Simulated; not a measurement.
The system is Al2O3.

```
Al O
1.0
     1.50084    0.86651    5.76671
    -1.50084    0.86651    5.76671
     0.00000   -1.73302    5.76671
Al O
2 3
Cartesian
  0.0000 0.0000 5.3066
  0.0000 0.0000 13.9623
  0.0000 0.0000 3.3475
  0.0000 0.0000 7.2293
  0.0000 0.0000 16.8128
```

Measurements of this composition are mostly on another form, of space group No. 167.

Base run:

```yaml
Program: an electronic-structure code
Functional: PBEsol
Potentials_or_basis: all-electron LAPW, scalar-relativistic
Cutoff: 439 eV
Density_cutoff: 1756 eV
Basis_error_allowed: 0.002 eV/atom
k_mesh: 10 × 10 × 10
Occupations: fermi-dirac, width 0.05 eV
Spin: no spin polarisation
```

Its results: band gap on the k mesh 4.19 eV, direct; pressure 2.6 GPa; largest force 0.062 eV/Å.

Q: The run is repeated on the same cell with these changes: functional from PBEsol to LDA. What comes out?

A: Band gap on the k mesh 4.22 eV, direct; pressure -3.6 GPa; largest force 0.018 eV/Å.

LDA binds more tightly than PBEsol, so the same cell stands under less pressure.

Not every run made on this cell is shown here.

Wall-clock times with 5 atoms in the input: PBEsol band structure, 17 s; LDA band structure, 20 s. They ran on 4 threads of Intel Xeon 6975P-C (Granite Rapids). This isn't a like-for-like benchmark. The hosts were shared with other jobs. The program was a development build.
